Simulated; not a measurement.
Wanted: the native input for a run.

| Quantity | Value |
| --- | --- |
| Task | relaxation of cell and atoms |
| Functional | RPBE |
| Potentials or basis | built-in PAW |
| Cutoff | 420 eV (not typed: the program's choice for these potentials) |
| k mesh | 9 × 9 × 9 |
| Occupations | fermi-dirac, width 0.05 eV |
| Spin | collinear spin, ferromagnetic start |
| Starting moments | [0.6, 4.0] μB |

MnRh:

```xyz
2
Lattice="3.0440 0.0000 0.0000 0.0000 3.0440 0.0000 0.0000 0.0000 3.0440" Properties=species:S:1:pos:R:3 pbc="T T T"
Rh    1.5220    1.5220    1.5220
Mn    0.0000    0.0000    0.0000
```

One way to write it, as run:

input.yaml

```yaml
crystal:
  lattice:
    - [3.044, 0.0, 0.0]
    - [0.0, 3.044, 0.0]
    - [0.0, 0.0, 3.044]
  atoms:
    - { symbol: Rh, position: [0.5, 0.5, 0.5], spin: 0.6 }
    - { symbol: Mn, position: [0.0, 0.0, 0.0], spin: 4.0 }
hamiltonian:
  xc: rpbe
  pseudopotentials: { kind: paw }
magnetization:
  spin_polarized: true
kpoints:
  mp_grid: { grid: [9, 9, 9] }
scf:
  occupations: { method: fermi_dirac, width: 0.05 }
output:
  forces: true
  stress: true
  eigenvalues: true
  write_density: true
  write_potential: true
  elf: true
  volumetric_format: npy
relax:
  f_tol: 0.01
  max_steps: 40
  cell: { stress_tol: 0.05 }
```

Potentials or basis: built-in PAW.

The run is started by

```sh
$ dft run input.yaml --threads 2 --pin off --max-ram 5632MiB --backend cpu --events-out ev --progress --plain --runs-dir out
```

Results of the run:

```json
{"Relaxed volume": "14.33 Å³/atom", "Relaxed cell": "a = 3.060 Å, b = 3.060 Å, c = 3.060 Å, α = 90.00°, β = 90.00°, γ = 90.00°", "Space group after relaxing (to 0.05 Å)": "Pm-3m (No. 221)", "Energy gained by relaxing": "1.9 meV/atom", "Ionic steps": "4", "Pressure after relaxing": "0.0 GPa", "Band gap on the k mesh": "none (metal or under the smearing width)", "Net moment": "4.09 μB per cell", "Absolute moment": "4.18 μB per cell", "Site moments": "Rh +0.48; Mn +3.54 μB"}
```

Caveat: the plane-wave basis is chosen anew once the cell has moved, so the energies of steps on either side of that aren't comparable; the PAW data sets come from PBE, with cores solved anew for the run's functional, which leaves a small shift of forces and pressure.

It took 22 s on 2 threads of Intel(R) Xeon(R) Processor @ 2.50GHz (Skylake/Cascade Lake) (shared host), peak memory 0.37 GiB.
